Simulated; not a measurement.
# Bi2Pd (I4/mmm): equation of state

One table from this session's results is given with a row withheld; the runs are named, their logs left out.

Computed with an electronic-structure code (DFT r²SCAN, scalar-relativistic, plane waves, PAW, unless a step's input says otherwise).

2 further runs of the same task are left out: 2 that didn't finish.

### Starting point

Symmetry: I4/mmm, No. 139, tetragonal system. The conventional cell has a = 3.381 Å, b = 3.381 Å, c = 13.255 Å, α = 90.00°, β = 90.00°, γ = 90.00°. Bi (site symmetry 4mm) is surrounded by 4 Pd at 2.97 Å and 5 Bi at 3.38 to 3.52 Å. Pd (site symmetry 4/mmm) is surrounded by 8 Bi at 2.97 Å and 4 Pd at 3.38 Å.

As a file:

```xyz
3
Lattice="-1.6907 1.6907 6.6276 1.6907 -1.6907 6.6276 1.6907 1.6907 -6.6276" Properties=species:S:1:pos:R:3 pbc="T T T"
Bi    0.0000    0.0000    4.8664
Bi    0.0000    0.0000    8.3887
Pd    0.0000    0.0000    0.0000
```

This cell comes from an earlier session at r²SCAN: 25.258 Å³/atom at -0.01 GPa, on a 14×14×14 mesh.

Volume factors to run: 0.980, 1.020, 0.960, 1.040, 1.070.

Set-up of the first run:

File input.yaml:

```yaml
crystal:
  lattice:
    - [-1.6793128579, 1.6793128579, 6.5830944468]
    - [1.6793128579, -1.6793128579, 6.5830944468]
    - [1.6793128579, 1.6793128579, -6.5830944468]
  atoms:
    - { symbol: Bi, position: [0.3671342523, 0.3671342523, 0.0] }
    - { symbol: Bi, position: [0.6328657477, 0.6328657477, 0.0] }
    - { symbol: Pd, position: [0.0, 0.0, 0.0] }
basis:
  ecutwfc: 500
  ecutrho_ratio: 4
kpoints:
  mp_grid: { grid: [14, 14, 14] }
hamiltonian:
  xc: r2scan
scf:
  occupations: { method: gaussian, width: 0.05 }
output:
  forces: true
  stress: true
  eigenvalues: true
relax:
  f_tol: 0.01
  max_steps: 40
  cell: { stress_tol: 0.1, fix: [volume] }
```

Launch:

```
$ dft run input.yaml --threads 4 --pin off --max-ram 7168MiB --backend cpu --events-out ev --progress --plain --runs-dir out
```

Steps of the session up to this table: Volume × 0.980; Volume × 1.020; Volume × 0.960; Scaling the volume by 1.040; At 1.070 of the relaxed volume.

One of the session's tables, all rows but one given; the rest of the session is left out.

It belongs to the step «Energy and pressure against volume». 

```
volume (Å³/atom)  energy (meV/atom)  pressure (GPa)
          24.248               6.52            2.31
          24.753               1.39            1.01
          25.258               0.00           -0.01
          25.764                  ?               ?
          26.269               4.71           -1.49
          27.026              13.40           -2.14
```

Q: Estimate the row for volume (Å³/atom) = 25.764 from the others.

Worked estimate for «energy (meV/atom)». A straight line through the neighbours (25.258, 0.00) and (26.269, 4.71) gives 0.00 + (4.71 − 0.00) × (25.764 − 25.258) / (26.269 − 25.258) = 2.36; a parabola fitted to 4 rows on both sides gives 1.30.

**Answer.** energy (meV/atom): 1.26; pressure (GPa): -0.87. In «energy (meV/atom)» the line misses by +1.10 and the parabola by +0.04.

Wall time of the runs with 3 atoms in the input, where recorded: r2SCAN fixed-volume relaxation (5 runs), 83 s to 2.3 min each; r2SCAN single point, 94 s. They ran on 4 threads of Arm Neoverse V1. The times give a sense of scale, and aren't a controlled comparison. The hosts were shared, and the program was a development build.
